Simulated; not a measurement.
Notes on a calculation: ZrGeS (PbFCl-type structure)

**What was measured.** A cell as deposited of tetragonal ZrGeS (space group P4/nmm), temperature not stated, from the Crystallography Open Database (1964), has a, c = 3.626, 8.019 Å and 17.57 Å³/atom.

Computed with an electronic-structure code (plane waves, PAW, 420 eV cutoff): PBE, scalar-relativistic, no spin polarisation, Γ-centred 8×8×4 mesh, 0.05 eV Gaussian smearing. The datasets are the program's generated set soft_2.

The start was a prototype's sites filled with these elements; the Crystallography Open Database holds the compound in this structure.

The start, 1 % over the database's volume:

```
Zr Ge S
1.0
     3.92356    0.00000    0.00000
     0.00000    3.92356    0.00000
     0.00000    0.00000    6.91730
Zr Ge S
2 2 2
Direct
  0.50000 0.00000 0.20580
  0.00000 0.50000 0.79420
  0.00000 0.00000 0.00000
  0.50000 0.50000 0.00000
  0.50000 0.00000 0.64970
  0.00000 0.50000 0.35030
```

The steps in volume:

```tsv
run	level	k-mesh	kind	V (Å³/atom)	P (GPa)	E − E(final) (meV/atom)	gap on the mesh (eV)
1	PBE	8×8×4	cell and atoms relaxed	17.95	0.0	0.0	metal
```

Cell and atoms are those of this level's equilibrium.

The final structure (symmetry read at 0.01 Å). The structure is tetragonal, space group P4/nmm (No. 129). The conventional cell has a = 3.649 Å, b = 3.649 Å, c = 8.089 Å, α = 90.00°, β = 90.00°, γ = 90.00°. Around Zr (site symmetry 4mm) lie 5 S at 2.71 to 2.79 Å and 4 Ge at 2.88 Å. Ge (site symmetry -4m2) has 4 Ge at 2.58 Å and 4 Zr at 2.88 Å as nearest neighbours. S (site symmetry 4mm) has 5 Zr at 2.71 to 2.79 Å as nearest neighbours. (Neighbours are counted to 15 % beyond the shortest distance.)

- At the final geometry the gap, band path included, is zero (metallic).
- The equation of state gives B0 = 119 GPa and B0′ = 4.6.
- Against the elements' standard states, run alike and uncorrected, the formation energy is -1.16 eV/atom.
- The runs in the table took roughly 3 core-minutes.

**Comparison.** The computed cell (3.649, 8.089 Å, 17.95 Å³/atom) differs from the database's by +2.1 % in volume, about +0.7 % in length. PBE usually overestimates volumes by a few per cent.

Hardware used for the timed run behind this: 4 threads of Arm Neoverse V1. The host was shared with other jobs. The program was a development build.
